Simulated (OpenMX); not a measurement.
TaSe2, 3 atoms in the cell. It takes space group P-3m1 (No. 164, trigonal). The conventional cell has a = 3.510 Å, b = 3.510 Å, c = 6.600 Å, α = 90.00°, β = 90.00°, γ = 120.00°. Ta (site symmetry -3m) has 6 Se at 2.60 Å as nearest neighbours. Around Se (site symmetry 3m) lie 3 Ta at 2.60 Å. The cell is a database's computed one.

- Program: OpenMX 3.8.5
- Task: single point
- Functional: PBE
- Potentials or basis: OpenMX 2013 PBE set, Ta7.0-s3p2d2f1, Se7.0-s3p2d2, grid cutoff 350 Ry
- k mesh: 9 × 9 × 5
- Occupations: fermi-dirac, width 0.05 eV
- Spin: no spin polarisation
- Mixing scheme: rmm-diisk
- SCF threshold: 1e-08 Ha
- Solver: band
- Max SCF cycles: 100

Potentials or basis: OpenMX 2013 PBE set, Ta7.0-s3p2d2f1, Se7.0-s3p2d2, grid cutoff 350 Ry.

The run is started by

```console
$ openmx TaSe2.dat -nt 1 > TaSe2.std
```

Hardware: 1 thread of Arm Neoverse V1 (shared host).

**Question.** Estimate the wall time of this run.

**Answer.** Run time: 2.1 min on 1 thread of Arm Neoverse V1 (shared host), peak memory 0.87 GiB. Counts: k points 203, basis 64, scf iterations 17.
